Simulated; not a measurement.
# Pt: a relaxation

Aim: a sound relaxation of Pt.

Computed with an electronic-structure code (DFT, PBEsol, PAW with the program's default frozen-core files, scalar-relativistic, unless a step's input says otherwise).

**1. The structure to begin with**

Symmetry: Fm-3m, No. 225, cubic system. Conventional cell: a = 2.745 Å, b = 2.745 Å, c = 2.745 Å, α = 90.00°, β = 90.00°, γ = 90.00°. Around Pt (site symmetry m-3m) lie 12 Pt at 1.94 Å.

Coordinates:

```
Pt
1.0
     0.00000    1.37263    1.37263
     1.37263    0.00000    1.37263
     1.37263    1.37263    0.00000
Pt
1
Direct
  0.00000 0.00000 0.00000
```

**2. Running it**

Input file input.yaml:

```yaml
crystal:
  lattice:
    - [0.0, 1.37263, 1.37263]
    - [1.37263, 0.0, 1.37263]
    - [1.37263, 1.37263, 0.0]
  atoms:
    - { symbol: Pt, position: [0.0, 0.0, 0.0] }
kpoints:
  mp_grid: { grid: [14, 14, 14] }
scf:
  occupations: { method: fermi_dirac, width: 0.05 }
  max_iter: 50
hamiltonian:
  xc: pbesol
  pseudopotentials: { kind: paw }
output:
  forces: true
  stress: true
  efg: { contact_densities: true }
relax:
  f_tol: 0.005
  max_steps: 80
  cell: {}
```

Run with:

```sh
dft run input.yaml --threads 1 --pin off --max-ram 2048MiB --backend cpu --events-out ev --progress --plain --runs-dir out
```

The program printed, cut to the lines that bear on the results:

```text
[...]
Pt: output.efg is read without spin–orbit coupling, which moves field gradients at and beside such atoms by some per cent and up to a factor of two; PAW files take it under magnetization.noncollinear and magnetization.spin_orbit
[...]
Pseudopotentials: kind: paw
Pseudopotential: Pt, paw, valence charge 18, recommended cutoff 420 eV (normal)
Functional definition: PBEsol
[...]
Crystal: 1 atoms, lattice volume = 5.172 Å³
Basis set: ecut = 420 eV, 113 PW (Γ), exchange–correlation on 30×30×30 points (8 copies of the dense FFT grid, shifted against one another)
Bands: 13, of which v1, the nominal top of the filled ones, is band 9 counted from 1 (8 counted from 0)
Symmetry: 48 space group operations
Space group: Fm-3m (ITA 225), of the structure as read, at distance tolerance 1.7e-5 Å
k-points: 104 of 2744
[...]
SCF iter   1: F=—  HF=-19925.678140 eV  |F-HF|=—  |Δ(HF+E_count)|=         —  Δρ=2.10e1  dr2=9.32e3  ethr=1.77e-3  ⟨swp⟩=12.8  Hψ=18590  notcnv=0
[...]
relax step   1: F+E_penalty+E_count = -12337.04244208 eV  Δ(F+E_penalty+E_count) = +0.000e0 eV  max|allowed force component| = 0.000e0 eV/Å  Δτ_max = 0.0000 Å  P = +4096.974 GPa  Ω = 5.172 Å³  (10 SCF iters, dr2 threshold 1.00e-7 eV, accepted)
[...]
relax step  19: F+E_penalty+E_count = -12383.83401797 eV  Δ(F+E_penalty+E_count) = -1.728e-5 eV  max|allowed force component| = 0.000e0 eV/Å  Δτ_max = 0.0000 Å  P = -0.002 GPa  Ω = 15.034 Å³  stress off target by 1.66e-3 GPa  SCF on the basis re-selected at this cell (its energy is not [...]
SCF converged after 4 iterations
Free energy (F): -12383.834018 eV
[...]
E sigma→0 (E₀):  -12383.827213 eV
Entropy (-TS):   -0.013610 eV (-13.610 meV/atom)
Fermi energy:    23.317546 eV
[...]
--- Forces (eV/Å), atoms counted from 1 ---
  atom   1  Pt     0.00000000     0.00000000     0.00000000
[...]
--- Stress (GPa, compression-positive) ---
       -0.001658      -0.000000      -0.000000
       -0.000000      -0.001658      -0.000000
       -0.000000      -0.000000      -0.001658
  P = ⅓ Tr σ = -0.0017 GPa (-0.017 kbar)
--- PAW observables at the nuclei: V_zz in 10²¹ V/m², potentials from the cell's mean, atoms counted from 1 ---
  atom   1  Pt V_zz =    -0.000000   η = 0.0000   by run symmetry: forbidden
            electrostatic potential = -16129.232806 V   contact ρ = 12069306.519407 e/Å³
--- Relaxed structure (16 steps of the walk, 16 accepted, 3 SCFs on fresh bases) ---
  F+E_penalty+E_count = -12383.83401797 eV   max|allowed force component| = 0.000e0 eV/Å   (the final SCF, on the basis selected at the relaxed cell)
  cell:  # Å, volume = 15.0335 Å³
    - [1.5033340997032553e-33, 1.958892065359042, 1.958892065359042]
    - [1.958892065359042, 7.3405172145999905e-34, 1.958892065359042]
    - [1.958892065359042, 1.958892065359042, -4.615690525111279e-34]
  atoms:
    - { symbol: Pt, position: [0.0, 0.0, 0.0] }
```

Run time: 19 s. Hardware: 1 thread of Arm Neoverse V1, shared host.

**3. Can this be trusted?**

This run ends as converged, with warnings (gradients without spin orbit). Convergence says nothing about whether the input makes sense.

All distances are much too short, so cores begin to overlap. The shortest distance in the input is 1.94 Å.

The cure: use the intended lattice or bond lengths.

**4. A check with that setting changed**

Other changes include scf.max_iter.

input.yaml, as its differences from that of step 2:

```diff
@@ -2,5 +2,5 @@
   lattice:
-    - [0.0, 1.37263, 1.37263]
-    - [1.37263, 0.0, 1.37263]
-    - [1.37263, 1.37263, 0.0]
+    - [0.0, 1.9609, 1.9609]
+    - [1.9609, 0.0, 1.9609]
+    - [1.9609, 1.9609, 0.0]
   atoms:
@@ -11,3 +11,2 @@
   occupations: { method: fermi_dirac, width: 0.05 }
-  max_iter: 50
 hamiltonian:
```

Run with:

```sh
dft run input.yaml --threads 1 --pin off --max-ram 2048MiB --backend cpu --events-out ev --progress --plain --runs-dir out
```

Excerpt of the output:

```text
[...]
Basis set: ecut = 420 eV, 283 PW (Γ), exchange–correlation on 40×40×40 points (8 copies of the dense FFT grid, shifted against one another)
[...]
k-points: 104 of 2744
[...]
SCF iter   1: F=—  HF=-12383.835530 eV  |F-HF|=—  |Δ(HF+E_count)|=         —  Δρ=6.91e-3  dr2=5.27e-3  ethr=1.77e-3  ⟨swp⟩=5.1  Hψ=7536  notcnv=0
preconditioner: auto → none  [metal: Δε(μ)=0.031 eV  Ē_g=14.206 eV  σ=0.050 eV  W_gap=0.15  n_scr=8 (ndim 8)  ℏωp=30.2 eV  f_vac=0.000  D(μ)=1.63/eV (n_scr^D=14)  sad-step TF]
SCF iter   2: F=—  HF=-12383.834113 eV  |F-HF|=—  |Δ(HF+E_count)|=   1.42e-3  Δρ=3.23e-3  dr2=1.04e-3  ethr=2.93e-5  ⟨swp⟩=1.4  Hψ=2303  notcnv=0
[...]
relax step   1: F+E_penalty+E_count = -12383.83388659 eV  Δ(F+E_penalty+E_count) = +0.000e0 eV  max|allowed force component| = 0.000e0 eV/Å  Δτ_max = 0.0000 Å  P = -0.879 GPa  Ω = 15.080 Å³  (6 SCF iters, dr2 threshold 1.00e-7 eV, accepted)
[...]
relax step   2: F+E_penalty+E_count = -12383.83364594 eV  Δ(F+E_penalty+E_count) = +2.407e-4 eV  max|allowed force component| = 0.000e0 eV/Å  Δτ_max = 0.0000 Å  P = +1.624 GPa  Ω = 14.950 Å³  energy of the carried Pulay correction = +5.164e-5 eV  (4 SCF iters,
[...]
relax step   3: F+E_penalty+E_count = -12383.83403254 eV  Δ(F+E_penalty+E_count) = -1.459e-4 eV  max|allowed force component| = 0.000e0 eV/Å  Δτ_max = 0.0000 Å  P = -0.011 GPa  Ω = 15.034 Å³  energy of the carried Pulay correction = +1.819e-5 eV  (6 SCF iters,
[...]
SCF iter   3: F=—  HF=-12383.834018 eV  |F-HF|=—  |Δ(HF+E_count)|=  2.91e-11  Δρ=6.84e-7  dr2=3.57e-11  ethr=1.27e-12  ⟨swp⟩=2.6  Hψ=2256  notcnv=0
SCF iter   4: F=-12383.834018 eV  HF=-12383.834018 eV  |F-HF|=5.46e-12  |Δ(HF+E_count)|=  1.82e-12  Δρ=1.50e-7  dr2=6.81e-13  ethr=1.00e-12  ⟨swp⟩=5.0  Hψ=5137  notcnv=0
[...]
relax step   4: F+E_penalty+E_count = -12383.83401779 eV  Δ(F+E_penalty+E_count) = +1.475e-5 eV  max|allowed force component| = 0.000e0 eV/Å  Δτ_max = 0.0000 Å  P = -0.010 GPa  Ω = 15.034 Å³  stress off target by 9.80e-3 GPa  SCF on the basis re-selected at th
[...]
SCF converged after 4 iterations
Free energy (F): -12383.834018 eV
[...]
E sigma→0 (E₀):  -12383.827212 eV
[...]
Fermi energy:    23.316658 eV
[...]
  P = ⅓ Tr σ = -0.0098 GPa (-0.098 kbar)
[...]
--- Relaxed structure (3 steps of the walk, 2 accepted, 1 SCFs on fresh bases) ---
[...]
```

Run time: 6 s. Hardware: 1 thread of Arm Neoverse V1, shared host.

| run | ending | energy change | pressure (GPa) | gap (eV) | force (eV/Å) | cycles | time |
| --- | --- | --- | --- | --- | --- | --- | --- |
| first try | converged | 0.0 meV/atom | 0.0 | 0.00 | 0.00 | 94 | 19 s |
| second try | converged | 0 | 0.0 | 0.00 | 0.00 | 20 | 6 s |

**5. Results**

| quantity | value |
| --- | --- |
| first try | converged |
| setting under test | structure |
| second try | converged |
| energy (zero set by the potentials) | -12383.8340 eV |
| pressure | -0.01 GPa |
| gap on the mesh | none (metal on this mesh) |
| largest force | 0.000 eV/Å |

Both runs end at the same energy: the doubtful setting did not spoil the result here, but it cost 94 cycles against 20.
